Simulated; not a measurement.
# C: do energies and stresses tell the same story?

These are results of DFT PBE, scalar-relativistic, plane waves, PAW, not measurements.

Cutoff 420 eV; k points 12×12×12 on the computed 2-atom cell (Γ-centred); Gaussian smearing, width 0.02 eV; no spin polarisation.

Relaxed cell: Fd-3m, a = 3.571 Å, b = 3.571 Å, c = 3.571 Å, α = 90.00°, β = 90.00°, γ = 90.00°, 2 atoms in the primitive cell.

Energies at zero smearing and pressures from the stress tensor, at volumes with shape and atoms relaxed:
```csv
V (Å³/atom),E − E(first) (meV/atom),P (GPa)
5.353,0.00,30.07
5.524,-23.29,13.99
5.694,-30.58,0.04
5.865,-24.04,-12.08
6.036,-5.45,-22.59
```

Check P = −dE/dV between neighbouring volumes, and get the bulk modulus from the pressures alone.

With 1 eV/Å³ = 160.2 GPa:
| middle V (Å³/atom) | −ΔE/ΔV (GPa) | mean P (GPa) |
| --- | --- | --- |
| 5.438 | 21.838 | 22.031 |
| 5.609 | 6.846 | 7.018 |
| 5.780 | -6.134 | -6.016 |
| 5.951 | -17.444 | -17.333 |

The two differ by 0.19 GPa at most. The mean of two end pressures misses the average over a step by about ΔV² P″/12, up to 0.19 GPa here; with that taken off 0.02 GPa remains. Around V = 5.694 Å³/atom, the two neighbours give B = −V ΔP/ΔV = 5.694 × 26.07 / 0.342 = 434.5 GPa, against B0 = 432.4 GPa from the Birch–Murnaghan fit of the energies.

Wall time of the runs with 2 atoms in the input, where recorded: PBE single point (8 runs), 0.49 to 18 s each on one thread of Arm Neoverse V2; PBE cell relaxation, 2.2 s on 4 threads of AMD EPYC 7R43 (Zen 3). Each time covers all that its run computed. The hosts were shared, and the program was a development build.
